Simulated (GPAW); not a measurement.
Write an ASE script for GPAW 26.7.0 that does the following.

* Task: relaxation of cell and atoms
* Functional: PBEsol
* Dispersion: D3(BJ)
* Potentials or basis: PAW data sets generated in the run's folder for this functional
* Cutoff: 600 eV
* Basis: pw
* k mesh: 7 × 7 × 8
* Occupations: fermi-dirac, width 0.05 eV
* Spin: no spin polarisation
* Maxiter: 150
* Optimizer: LBFGS
* Fmax: 0.01 eV/Å
* Max steps: 40

The structure of As lies in As.xyz:

```xyz
1
Lattice="2.9794804000 -0.1006165900 0.3237709600 -0.1006165900 2.5830128800 0.2618843200 0.3237709600 0.2618843200 2.5485519600" Properties=species:S:1:pos:R:3 pbc="T T T"
As     1.6013173850      1.3721403050      1.5671036200
```

The cell isn't the ideal one: cell sheared at random, sigma 0.1, atoms nudged by 0.01 Å.

These files were run (other wordings do the same):

run.py

```python
from ase.calculators.mixing import SumCalculator
from ase.filters import FrechetCellFilter
from ase.io import read, write
from ase.optimize import LBFGS
from dftd3.ase import DFTD3
from gpaw import GPAW, PW, setup_paths

setup_paths.insert(0, '.')

atoms = read('As.xyz')

calc = GPAW(mode=PW(600),
            xc='PBEsol',
            kpts={'size': (7, 7, 8), 'gamma': True},
            occupations={'name': 'fermi-dirac', 'width': 0.05},
            nbands=9,
            convergence={'density': 1e-05, 'energy': 1e-05},
            maxiter=150,
            txt='gpaw.txt')
atoms.calc = SumCalculator([calc, DFTD3(method='pbesol', damping='d3bj')])
opt = LBFGS(FrechetCellFilter(atoms), trajectory='relax.traj', logfile='-')
done = opt.run(fmax=0.01, steps=40)
calc.write('gs.gpw')
write('result.traj', atoms)
print('Converged:', done)
print('Cell:', atoms.cell.cellpar().round(4))
print('Volume:', round(atoms.get_volume(), 4))
print(atoms.get_scaled_positions().round(5))
```

Potentials or basis: PAW data sets generated in the run's folder for this functional, pw.

Command:

```console
$ gpaw-setup -f PBEsol As
$ OMP_NUM_THREADS=1 python run.py
```

Results of the run:

```
Relaxed volume                         : 18.85 Å³/atom
Relaxed cell                           : a = 2.663 Å, b = 2.662 Å, c = 2.658 Å, α = 89.96°, β = 89.94°, γ = 90.06°
Space group after relaxing (to 0.05 Å) : Pm-3m (No. 221)
Energy gained by relaxing              : 289.4 meV/atom
Ionic steps                            : 17
Pressure after relaxing                : 0.0 GPa
Band gap on the k mesh                 : none (metal or under the smearing width)
Dispersion energy per atom             : -0.419 eV
```

Caveat: the real-space grid changes only in steps as the cell moves; pairwise dispersion overbinds metals, which lowers pressure and volume.

Wall time 2.1 min on 1 thread of Intel(R) Xeon(R) 6975P-C (Granite Rapids), on a shared host, peak memory 0.22 GiB.
